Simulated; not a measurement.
Relaxing Na3PS4

These are results of DFT PBE, scalar-relativistic, plane waves, PAW, not measurements. Cutoff 420 eV, Γ-centred k mesh, Gaussian smearing, no spin polarisation in the final step.

The start is a database structure of Na3PS4, space group I-43m (No. 217).

```yaml
crystal:
  lattice:
    - [-3.47333, 3.47333, 3.47333]
    - [3.47333, -3.47333, 3.47333]
    - [3.47333, 3.47333, -3.47333]
  atoms:
    - { symbol: Na, position: [0.00000, 0.50000, 0.50000] }
    - { symbol: Na, position: [0.50000, 0.50000, 0.00000] }
    - { symbol: Na, position: [0.50000, 0.00000, 0.50000] }
    - { symbol: P, position: [0.00000, 0.00000, 0.00000] }
    - { symbol: S, position: [0.34167, 0.00000, 0.00000] }
    - { symbol: S, position: [0.65833, 0.65833, 0.65833] }
    - { symbol: S, position: [0.00000, 0.00000, 0.34167] }
    - { symbol: S, position: [0.00000, 0.34167, 0.00000] }
```

Steps on the 6×6×6 mesh (8 atoms). 3 of 4 steps are shown, and the free energy counts from the last. Trial steps that were taken back and renewals of the plane-wave basis can be among the rows.

```csv
step,ΔF (meV/atom),V (Å³/atom),P (GPa),largest force component (eV/Å)
1,4.7,20.95,1.91,0.179
2,0.2,21.71,0.30,0.019
4,0.0,21.91,0.03,0.002
```

A final relaxation ran on a 6×6×6 mesh. The relaxed crystal, I-43m (No. 217):

```
Na P S
1.0
    -3.52528    3.52528    3.52528
     3.52528   -3.52528    3.52528
     3.52528    3.52528   -3.52528
Na P S
3 1 4
Direct
  0.00000 0.50000 0.50000
  0.50000 0.50000 0.00000
  0.50000 0.00000 0.50000
  0.00000 0.00000 0.00000
  0.33982 0.00000 0.00000
  0.66018 0.66018 0.66018
  0.00000 0.00000 0.33982
  0.00000 0.33982 0.00000
```

For Na3PS4, the volume per atom is 21.91 Å³, the density is 2.16 g/cm³ and the energy over the elements is -0.888 eV/atom. The gap on the 6×6×6 mesh is 2.26 eV.

Energies over the elements count from the elements' standard structures at the same level, with no empirical corrections.

The final run used a 6×6×6 mesh on its 8-atom cell and 0.02 eV smearing.

Symmetry constrained the relaxation, so the result can be a saddle point.

Cost: 2 runs of about 0.63 core-minutes in all, on Intel Xeon 6975P-C (Granite Rapids) (shared hosts).